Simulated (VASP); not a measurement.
# BeSe (F-43m) in VASP: notebook, part 3 of 3

VASP 6.6.1.

## (5) Band structure, HSE06

File POSCAR:

```
BeSe
1.0
    0.0000000000      2.5350000000      2.5350000000
    2.5350000000      0.0000000000      2.5350000000
    2.5350000000      2.5350000000      0.0000000000
Se Be
1 1
Direct
    0.7500000000      0.7500000000      0.7500000000
    0.0000000000      0.0000000000      0.0000000000
```

File INCAR.step1:

```
SYSTEM = BeSe
ALGO = Normal
EDIFF = 1E-5
ENCUT = 520
GGA = PE
ISIF = 2
ISMEAR = 0
KPAR = 4
LASPH = .True.
LCHARG = .False.
LREAL = .False.
LWAVE = .True.
NELM = 100
PREC = Accurate
SIGMA = 0.02
```

File INCAR.step2:

```
SYSTEM = BeSe
ALGO = Normal
EDIFF = 1E-7
ENCUT = 520
GGA = PE
HFSCREEN = 0.2
ISIF = 2
ISMEAR = 0
ISTART = 1
KPAR = 4
LASPH = .True.
LCHARG = .False.
LHFCALC = .True.
LREAL = .False.
LWAVE = .False.
NELM = 100
PREC = Accurate
PRECFOCK = Fast
SIGMA = 0.02
```

File KPOINTS:

```
k-points
0
Gamma
  6 6 6
  0 0 0
```

File KPOINTS_OPT:

```
path GXWKGLUWLK,UX
10
line-mode
reciprocal
 0.0000000000  0.0000000000  0.0000000000  G
 0.5000000000  0.0000000000  0.5000000000  X

 0.5000000000  0.0000000000  0.5000000000  X
 0.5000000000  0.2500000000  0.7500000000  W

 0.5000000000  0.2500000000  0.7500000000  W
 0.3750000000  0.3750000000  0.7500000000  K

 0.3750000000  0.3750000000  0.7500000000  K
 0.0000000000  0.0000000000  0.0000000000  G

 0.0000000000  0.0000000000  0.0000000000  G
 0.5000000000  0.5000000000  0.5000000000  L

 0.5000000000  0.5000000000  0.5000000000  L
 0.6250000000  0.2500000000  0.6250000000  U

 0.6250000000  0.2500000000  0.6250000000  U
 0.5000000000  0.2500000000  0.7500000000  W

 0.5000000000  0.2500000000  0.7500000000  W
 0.5000000000  0.5000000000  0.5000000000  L

 0.5000000000  0.5000000000  0.5000000000  L
 0.3750000000  0.3750000000  0.7500000000  K

 0.6250000000  0.2500000000  0.6250000000  U
 0.5000000000  0.0000000000  0.5000000000  X
```

Potentials or basis: VASP PAW PBE potentials, release 64 (Se, Be).

Launch:

```
> cat potpaw_PBE.64/Se/POTCAR potpaw_PBE.64/Be/POTCAR > POTCAR
> cp INCAR.step1 INCAR
> mpirun -np 4 vasp_std > vasp.out
> cp INCAR.step2 INCAR
> mpirun -np 4 vasp_std > vasp.out
```

OUTCAR:

```text
SYSTEM = BeSe
   EDIFF = 1E-7
   ENCUT = 520
   GGA = PE
   HFSCREEN = 0.2
   ISIF = 2
   ISMEAR = 0
   ISTART = 1
   LASPH = .True.
   LHFCALC = .True.
   LREAL = .False.
   NELM = 100
   PREC = Accurate
   PRECFOCK = Fast

 ion  position               nearest neighbor table
   1  0.750  0.750  0.750-   2 2.20   2 2.20   2 2.20   2 2.20
   2  0.000  0.000  0.000-   1 2.20   1 2.20   1 2.20   1 2.20

  LATTYP: Found a face centered cubic cell.
 ALAT       =     5.0700000000

  Lattice vectors:

 A1 = (   0.0000000000,   2.5350000000,   2.5350000000)
 A2 = (   2.5350000000,   0.0000000000,   2.5350000000)
 A3 = (   2.5350000000,   2.5350000000,   0.0000000000)

Analysis of symmetry for initial positions (statically):
=====================================================================
 Subroutine PRICEL returns:
 Original cell was already a primitive cell.

 Routine SETGRP: Setting up the symmetry group for a
 face centered cubic supercell.

 Subroutine GETGRP returns: Found 24 space group operations
 (whereof 24 operations were pure point group operations)
 out of a pool of 48 trial point group operations.

The static configuration has the point symmetry T_d .

Analysis of symmetry for dynamics (positions and initial velocities):
=====================================================================
 Subroutine PRICEL returns:
 Original cell was already a primitive cell.

 Routine SETGRP: Setting up the symmetry group for a
 face centered cubic supercell.

 Subroutine GETGRP returns: Found 24 space group operations
 (whereof 24 operations were pure point group operations)
 out of a pool of 48 trial point group operations.

The dynamic configuration has the point symmetry T_d .

 Subroutine INISYM returns: Found 24 space group operations
 (whereof 24 operations are pure point group operations),
 and found     1 'primitive' translations

----------------------------------------------------------------------------------------

                                     Primitive cell

  volume of cell :      32.5810

  direct lattice vectors                    reciprocal lattice vectors
     0.000000000  2.535000000  2.535000000    -0.197238659  0.197238659  0.197238659
     2.535000000  0.000000000  2.535000000     0.197238659 -0.197238659  0.197238659
     2.535000000  2.535000000  0.000000000     0.197238659  0.197238659 -0.197238659

  length of vectors
     3.585031381  3.585031381  3.585031381     0.341627378  0.341627378  0.341627378

  position of ions in fractional coordinates (direct lattice)
     0.750000000  0.750000000  0.750000000
     0.000000000  0.000000000  0.000000000

  ion indices of the primitive-cell ions
   primitive index   ion index
                 1           1
                 2           2

----------------------------------------------------------------------------------------

 KPOINTS: k-points

Automatic generation of k-mesh.
 Grid dimensions read from file:
 generate k-points for:    6    6    6
[... 36 lines left out ...]
 -0.333333  0.500000  0.166667     12.000000
   k-points           NKPTS =     16   k-points in BZ     NKDIM =    216   number of bands    NBANDS=      8
   number of dos      NEDOS =    301   number of ions     NIONS =      2
   total plane-waves  NPLWV =  21952
   dimension x,y,z NGX =    28 NGY =   28 NGZ =   28
   dimension x,y,z NGXF=    56 NGYF=   56 NGZF=   56
   ions per type =               1   1
   NGX,Y,Z   is equivalent  to a cutoff of  12.98, 12.98, 12.98 a.u.
   NGXF,Y,Z  is equivalent  to a cutoff of  25.97, 25.97, 25.97 a.u.
 SYSTEM =  BeSe
   PREC   = accura    normal or accurate (medium, high low for compatibility)
   ISTART =      1    job   : 0-new  1-cont  2-samecut
   ICHARG =      0    charge: 1-file 2-atom 10-const
   ISPIN  =      1    spin polarized calculation?
   LNONCOLLINEAR =      F non collinear calculations
   LSORBIT =      F    spin-orbit coupling
   LASPH  =      T    aspherical Exc in radial PAW
   ENCUT  =  520.0 eV  38.22 Ry    6.18 a.u.   6.67  6.67  6.67*2*pi/ulx,y,z
   NELM   =    100;   NELMIN=  2; NELMDL=  0     # of ELM steps
   EDIFF  = 0.1E-06   stopping-criterion for ELM
   LREAL  =      F    real-space projection
   EDIFFG = 0.1E-05   stopping-criterion for IOM
   NSW    =      0    number of steps for IOM
   IBRION =     -1    ionic relax: 0-MD 1-quasi-New 2-CG
   NFREE  =      0    steps in history (QN), initial steepest desc. (CG)
   ISIF   =      2    stress and relaxation
   ISYM   =      3    0-nonsym 1-usesym 2-fastsym
   POTIM  = 0.5000    time-step for ionic-motion
   TEBEG  =    0.0;   TEEND  =   0.0 temperature during run
   PSTRESS=    0.0 pullay stress
   NELECT =       8.0000    total number of electrons
   NUPDOWN=      -1.0000    fix difference up-down
   EMIN   =  10.00;   EMAX   =-10.00  energy-range for DOS
   EFERMI =   0.00;   METHOD = LEGACY
   ISMEAR =     0;   SIGMA  =   0.02  broadening in eV -4-tet -1-fermi 0-gaus
   EFERMI_NEDOS =   21; number of points for ismear=-14 and -15
   IALGO  =     38    algorithm
   IMIX   =      1    mixing-type and parameters
     AMIX     =   0.40;   BMIX     =  1.00
     AMIX_MAG =   1.60;   BMIX_MAG =  1.00
  volume/ion in A,a.u.               =      16.29       109.93
  Fermi-wavevector in a.u.,A,eV,Ry     =   1.025141  1.937235 14.298549  1.050914
  Thomas-Fermi vector in A             =   2.158965
   LORBIT       =      0    0 simple, 1 ext, 2 COOP (PROOUT), +10 PAW based schemes
   GGA     = PE    functional components
   LHFCALC =     T    Hartree Fock is set to
   PRECFOCK=fast      Normal, Fast or Accurate (Low or Medium for compatibility)
   ENCUT4O =  -1.0   cutoff for four orbital integrals eV
   NKREDX  =     1    reduce k-point grid by
   NKREDY  =     1    reduce k-point grid by
   NKREDZ  =     1    reduce k-point grid by
   AEXX    =    0.2500 exact exchange contribution
   HFSCREEN=    0.2000 screening length (either q_TF or 0.3 A-1)
   HFSCREENC=   0.2000 screening length for correlation (either q_TF or 0.3 A-1)
   ENCUTFOCK=  -1.0 apply spherical cutoff to Coloumb kernel
   IVDW    =     0    specifies the selected vdW correction
   LEPSILON=     F    determine dielectric tensor
   LRPA    =     F    only Hartree local field effects (RPA)
 non-spin polarized calculation
 Gauss-broadening in eV      SIGMA  =   0.02
  energy-cutoff  :      520.00
  volume of cell :       32.58
 maximum number of plane-waves:       899
 NGX is ok and might be reduce to    28
  NGX = 16; NGY = 16; NGZ = 16

 number of electron       8.0000001 magnetization

 Free energy of the ion-electron system (eV)
  ---------------------------------------------------
  ext. energy  EPLUGINS =         0.00000000
  ---------------------------------------------------
  free energy    TOTEN  =       -10.12607355 eV

  energy without entropy =      -10.12607355  energy(sigma->0) =      -10.12607355

 E-fermi :   3.2973     XC(G=0):  -7.9794

 val. band max:        3.1753085612   @ k =   0.0000   0.0000   0.0000
 cond. band min:       6.5666407066   @ k =   0.5000   0.5000   0.0000
 fundamental gap:      3.3913321454
 Fermi energy:         3.2973415339

 k-point     1 :       0.0000    0.0000    0.0000
  band No.  band energies     occupation
      1     -12.2473      2.00000
      2       3.1753      2.00000
      3       3.1753      2.00000
      4       3.1753      2.00000
      5       8.9996      0.00000
      6       9.2660      0.00000
      7       9.2660      0.00000
      8       9.2660      0.00000
[... 155 lines left out ...]
 k-point    16 :      -0.3333    0.5000    0.1667
  band No.  band energies     occupation
      1     -10.0111      2.00000
      2      -2.2138      2.00000
      3      -0.7564      2.00000
      4      -0.4349      2.00000
      5       8.7486      0.00000
      6      10.1943      0.00000
      7      13.6531      0.00000
      8      14.4162      0.00000

------------------------ aborting loop because EDIFF is reached ----------------------------------------

  FORCE on cell =-STRESS in cart. coord.  units (eV):
  Direction    XX          YY          ZZ          XY          YZ          ZX
  --------------------------------------------------------------------------------------
  -------------------------------------------------------------------------------------
  Total        0.7903938      0.7903938      0.7903938      0.0000000     -0.0000000      0.0000000
  in kB       38.8678217     38.8678217     38.8678217      0.0000000     -0.0000000      0.0000000
  external PRESSURE =      38.8678217 kB  Pullay stress =       0.0000000 kB

 VOLUME and BASIS-vectors are now :
 -----------------------------------------------------------------------------
  energy-cutoff  :      520.00
  volume of cell :       32.58
      direct lattice vectors                 reciprocal lattice vectors
     0.000000000  2.535000000  2.535000000    -0.197238659  0.197238659  0.197238659
     2.535000000  0.000000000  2.535000000     0.197238659 -0.197238659  0.197238659
     2.535000000  2.535000000  0.000000000     0.197238659  0.197238659 -0.197238659

 POSITION                                       TOTAL-FORCE (eV/Angst)
 -----------------------------------------------------------------------------------
      3.80250      3.80250      3.80250        -0.000000     -0.000000     -0.000000
      0.00000      0.00000      0.00000         0.000000      0.000000      0.000000
 -----------------------------------------------------------------------------------
    total drift:                               -0.000000     -0.000000     -0.000000

  FREE ENERGIE OF THE ION-ELECTRON SYSTEM (eV)
  ---------------------------------------------------
  free  energy   TOTEN  =       -10.1260735485 eV

  energy  without entropy=      -10.1260735485  energy(sigma->0) =      -10.12607355
```

Wall time 2.1 min (4 MPI ranks of Intel Xeon 6975P-C (Granite Rapids), shared host); peak memory 0.29 GiB.

What came out:

| Quantity | Value |
| --- | --- |
| Free energy | -10.1261 eV |
| Pressure | 3.9 GPa |
| Band gap on the k mesh | 3.39 eV, indirect (least direct gap 5.82 eV) |
| Band gap along the path | 3.39 eV, indirect (least direct gap 5.82 eV) |

Levels at the corners of the path, in eV from the valence-band top:
```
point  band 1  band 2  band 3  band 4  band 5  band 6  band 7  band 8
    Γ  -15.42    0.00    0.00    0.00    5.82    6.09    6.09    6.09
    X  -13.22   -5.85   -3.05   -3.05    3.39    5.11   13.69   13.69
    X  -13.22   -5.85   -3.05   -3.05    3.39    5.11   13.69   13.69
    W  -13.17   -5.06   -4.38   -3.77    7.18    8.50    8.57    9.54
    W  -13.17   -5.06   -4.38   -3.77    7.18    8.50    8.57    9.54
    K  -13.24   -5.35   -4.62   -2.55    4.63    8.01   11.35   11.85
    K  -13.24   -5.35   -4.62   -2.55    4.63    8.01   11.36   11.85
    Γ  -15.42    0.00    0.00    0.00    5.82    6.09    6.09    6.09
    Γ  -15.42    0.00    0.00    0.00    5.82    6.09    6.09    6.09
    L  -13.79   -6.57   -1.23   -1.23    5.53    7.08    7.08   11.34
    L  -13.79   -6.57   -1.23   -1.23    5.53    7.08    7.08   11.34
    U  -13.24   -5.35   -4.62   -2.55    4.63    8.01   11.35   11.85
    U  -13.24   -5.35   -4.62   -2.55    4.63    8.01   11.35   11.85
    W  -13.17   -5.06   -4.38   -3.77    7.18    8.50    8.57    9.54
    W  -13.17   -5.06   -4.38   -3.77    7.18    8.50    8.57    9.54
    L  -13.79   -6.57   -1.23   -1.23    5.53    7.08    7.08   11.34
    L  -13.79   -6.57   -1.23   -1.23    5.53    7.08    7.08   11.34
    K  -13.24   -5.35   -4.62   -2.55    4.63    8.01   11.35   11.86
    U  -13.24   -5.35   -4.62   -2.55    4.63    8.01   11.35   11.85
    X  -13.22   -5.85   -3.05   -3.05    3.39    5.11   13.69   13.69
```

Caveat: the PAW data sets were made with another functional, which shifts forces and pressure a little.

## (6) Band structure, HSE03

POSCAR is that of step 5.

INCAR.step1 is that of step 5.

Changes to INCAR.step2 since step 5:

```diff
@@ -5,3 +5,3 @@
 GGA = PE
-HFSCREEN = 0.2
+HFSCREEN = 0.3
 ISIF = 2
```

KPOINTS is that of step 5.

KPOINTS_OPT is that of step 5.

Potentials or basis: VASP PAW PBE potentials, release 64 (Se, Be).

Launch:

```
> cat potpaw_PBE.64/Se/POTCAR potpaw_PBE.64/Be/POTCAR > POTCAR
> cp INCAR.step1 INCAR
> mpirun -np 4 vasp_std > vasp.out
> cp INCAR.step2 INCAR
> mpirun -np 4 vasp_std > vasp.out
```

Wall time 2.1 min (4 MPI ranks of Intel Xeon 6975P-C (Granite Rapids), shared host); peak memory 0.29 GiB.

Results (log left out):

| Property | Result |
| --- | --- |
| Free energy | -9.8848 eV |
| Pressure | 4.0 GPa |
| Band gap on the k mesh | 3.19 eV, indirect (least direct gap 5.61 eV) |
| Band gap along the path | 3.19 eV, indirect (least direct gap 5.61 eV) |

Levels at the corners of the path, in eV from the valence-band top:
| point | band 1 | band 2 | band 3 | band 4 | band 5 | band 6 | band 7 | band 8 |
| --- | --- | --- | --- | --- | --- | --- | --- | --- |
| Γ | -15.32 | 0.00 | 0.00 | 0.00 | 5.61 | 5.86 | 5.86 | 5.86 |
| X | -13.13 | -5.76 | -3.01 | -3.01 | 3.19 | 4.88 | 13.40 | 13.40 |
| X | -13.13 | -5.76 | -3.01 | -3.01 | 3.19 | 4.88 | 13.40 | 13.40 |
| W | -13.09 | -4.99 | -4.32 | -3.72 | 6.95 | 8.25 | 8.32 | 9.28 |
| W | -13.09 | -4.99 | -4.32 | -3.72 | 6.95 | 8.25 | 8.32 | 9.28 |
| K | -13.15 | -5.28 | -4.55 | -2.51 | 4.42 | 7.77 | 11.08 | 11.58 |
| K | -13.15 | -5.28 | -4.55 | -2.51 | 4.42 | 7.77 | 11.08 | 11.58 |
| Γ | -15.32 | 0.00 | 0.00 | 0.00 | 5.61 | 5.86 | 5.86 | 5.86 |
| Γ | -15.32 | 0.00 | 0.00 | 0.00 | 5.61 | 5.86 | 5.86 | 5.86 |
| L | -13.70 | -6.48 | -1.22 | -1.22 | 5.31 | 6.84 | 6.84 | 11.10 |
| L | -13.70 | -6.48 | -1.22 | -1.22 | 5.31 | 6.84 | 6.84 | 11.10 |
| U | -13.15 | -5.28 | -4.55 | -2.51 | 4.42 | 7.77 | 11.08 | 11.58 |
| U | -13.15 | -5.28 | -4.55 | -2.51 | 4.42 | 7.77 | 11.08 | 11.58 |
| W | -13.09 | -4.99 | -4.32 | -3.72 | 6.95 | 8.25 | 8.32 | 9.28 |
| W | -13.09 | -4.99 | -4.32 | -3.72 | 6.95 | 8.25 | 8.32 | 9.28 |
| L | -13.70 | -6.48 | -1.22 | -1.22 | 5.31 | 6.84 | 6.84 | 11.10 |
| L | -13.70 | -6.48 | -1.22 | -1.22 | 5.31 | 6.84 | 6.84 | 11.10 |
| K | -13.15 | -5.28 | -4.55 | -2.51 | 4.42 | 7.77 | 11.08 | 11.58 |
| U | -13.15 | -5.28 | -4.55 | -2.51 | 4.42 | 7.77 | 11.08 | 11.58 |
| X | -13.13 | -5.76 | -3.01 | -3.01 | 3.19 | 4.88 | 13.40 | 13.40 |

Caveat: the PAW data sets were made with another functional, which shifts forces and pressure a little.

## (7) The reference run

An earlier run on the cell as given: functional PBE; potentials or basis VASP PAW PBE potentials, release 64 (Se, Be); cutoff 520 eV; k mesh 9 × 9 × 9; occupations fermi-dirac, width 0.05 eV; no spin polarisation.

- Pressure: 5.6 GPa
- Band gap on the k mesh: 2.61 eV, indirect (least direct gap 4.69 eV)

## (8) Summary

```csv
task,level,potentials or basis,cell,k mesh,cutoff (eV),smearing,ladder,grid for exact exchange (PRECFOCK),exchange at q = 0,cutoff of the response function,frequency points,mesh quality,gap on the mesh (eV),pressure (GPa)
band structure,PBE0,"VASP PAW PBE potentials, release 64 (Se, Be)",as given,6 × 6 × 6,520,gaussian 0.02 eV,free,Fast,truncated,-,-,not flagged,4.06,3.9
G0W0 quasiparticle levels,PBE,"VASP PAW PBE potentials, release 64 (Se_GW, Be_GW)",as given,5 × 5 × 5,500,gaussian 0.01 eV,-,-,-,100,64,coarse,-,-
RPA correlation energy,PBE,"VASP PAW PBE potentials, release 64 (Se_GW, Be_GW)",volume scaled by 1.04,5 × 5 × 5,350,gaussian 0.05 eV,-,-,-,200,8,coarse,-,-
band structure,HSE06,"VASP PAW PBE potentials, release 64 (Se, Be)",as given,6 × 6 × 6,520,gaussian 0.02 eV,gaps,Fast,-,-,-,not flagged,3.39,3.9
band structure,HSE03,"VASP PAW PBE potentials, release 64 (Se, Be)",as given,6 × 6 × 6,520,gaussian 0.02 eV,gaps,Fast,-,-,-,not flagged,3.19,4.0
single point,PBE,"VASP PAW PBE potentials, release 64 (Se, Be)",as given,9 × 9 × 9,520,fermi-dirac 0.05 eV,-,-,-,-,-,not flagged,2.61,5.6
```

Alike in all rows: no spin polarisation.

Caveats: some runs use coarse meshes; the PAW data sets were made with another functional, which shifts forces and pressure a little (some runs); an odd mesh through Γ misses points on the zone boundary, where band edges often lie (some runs); bands, screening cutoff and mesh are small and nothing is extrapolated, so the quasiparticle values aren't converged (some runs); spectra need much finer meshes, so this one isn't converged (some runs).

Total energies depend on the potentials used, so only differences within one code and one set of settings carry meaning.
